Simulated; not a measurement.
## Which state of FeRh comes out lowest in this cell?

System: FeRh, an experimental structure (space group Pm-3m); the cell holds 2 atoms. Source: COD entry 1541194; it may be a high-temperature, high-pressure or metastable form.

```
Rh Fe
1.0
     2.99300    0.00000    0.00000
     0.00000    2.99300    0.00000
     0.00000    0.00000    2.99300
Rh Fe
1 1
Direct
  0.50000 0.50000 0.50000
  0.00000 0.00000 0.00000
```

Numbers behind element symbols give the atom's place in this list.

These are results of DFT, PBE, PAW, plane waves, scalar-relativistic, not measurements.

```
Plane-wave cutoff : 420 eV
k-point mesh      : 9×9×9 (Γ-centred)
Occupations       : Fermi–Dirac smearing, 0.1 eV
```

The total moment includes the space between the atomic spheres.

Only collinear orders within this cell were tried; the true ground state may need a larger cell.

Ends within 0.2 meV/atom and 0.1 μB count as one state.

Which state comes out lowest among 11 converged runs with various starts and settings? Give the order, the site moments and the gap.

Ferromagnetic, site moments Rh1 1.04, Fe2 3.20 μB, total 4.25 μB per cell, no gap on the k-mesh.

By how much does the spin-unpolarised solution lie above it?

497 meV/atom (0.99 eV per cell); the unpolarised solution has no gap on the mesh and a pressure of -13.0 GPa against 3.4 GPa.

Timing: of two timed runs behind this (inputs of 2 atoms), the shorter needed 0.75 s of wall time and the longer 58 s, on 2 threads (processor not recorded). The program was a development build.
